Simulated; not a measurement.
# ZnNi: stress in a strained cell

ZnNi is deformed so: z strained by +4 % at fixed volume. What stress and forces result, by LAPW, PAW and all-electron datasets made for the crystal?

Method: DFT r²SCAN, scalar-relativistic.

## (1) The structure to begin with

Symmetry: P4/mmm, No. 123, tetragonal system. The conventional cell has a = 2.697 Å, b = 2.697 Å, c = 3.182 Å, α = 90.00°, β = 90.00°, γ = 90.00°. Zn (site symmetry 4/mmm) has 8 Ni at 2.48 Å and 4 Zn at 2.70 Å as nearest neighbours. Ni (site symmetry 4/mmm) is surrounded by 8 Zn at 2.48 Å and 4 Ni at 2.70 Å.

Structure file:

```
CELL_PARAMETERS angstrom
2.69658 0.00000 0.00000
0.00000 2.69658 0.00000
0.00000 0.00000 3.18195
ATOMIC_POSITIONS crystal
Zn 0.50000 0.50000 0.50000
Ni 0.00000 0.00000 0.00000
```

Atoms are numbered in the order of the input: Zn1, Ni2.

## (2) After the deformation

Space group P4/mmm before, P4/mmm after.

## (3) Full-potential LAPW

input.yaml

```yaml
crystal:
  lattice:
    - [2.6442094347, 0.0, 0.0]
    - [0.0, 2.6442094347, 0.0]
    - [0.0, 0.0, 3.3092315152]
  atoms:
    - { symbol: Zn, position: [0.5, 0.5, 0.5] }
    - { symbol: Ni, position: [0.0, 0.0, 0.0] }
kpoints:
  mp_grid: { grid: [12, 12, 10] }
scf:
  occupations: { method: fermi_dirac, width: 0.03 }
hamiltonian:
  xc: r2scan
  pseudopotentials: { kind: all_electron, lapw: { basis_error: 0.001 } }
output:
  forces: true
  stress: true
  eigenvalues: true
```

## (4) PAW with frozen cores

Changes to input.yaml since step 3:

```diff
@@ -14,3 +14,3 @@
   xc: r2scan
-  pseudopotentials: { kind: all_electron, lapw: { basis_error: 0.001 } }
+  pseudopotentials: { kind: paw }
 output:
@@ -19 +19,2 @@
   eigenvalues: true
+  efg: { contact_densities: true }
```

## (5) Datasets made for this crystal

Changes to input.yaml since step 4:

```diff
@@ -14,3 +14,3 @@
   xc: r2scan
-  pseudopotentials: { kind: paw }
+  pseudopotentials: { kind: all_electron, datasets: crystal }
 output:
```

(Steps that only read results are left out.)

Q: Predict the outcome of this session. Wanted: pressure; largest shear or deviatoric stress.

The runs gave:

```
                                 quantity                                              value
                                 pressure  LAPW -0.12, PAW -0.05, crystal datasets -0.10 GPa
largest shear or deviatoric stress (LAPW)                                           1.55 GPa
```

What this shows: The largest part of the stress beyond the pressure is 1.55 GPa in size, in the zz component; the atoms are carried along and not relaxed. No run of the undeformed cell stands beside it, so the pressure holds what the given cell had before the change. PAW: stress within 0.09 GPa of LAPW. Crystal datasets: stress within 0.03 GPa of LAPW. Spin polarisation is left out here, though a magnetic state may lie well lower.

Run times: 3 timed runs behind this (inputs of 2 atoms) took 11 to 31 s of wall time each, on one thread (processor not recorded). The program was a development build.
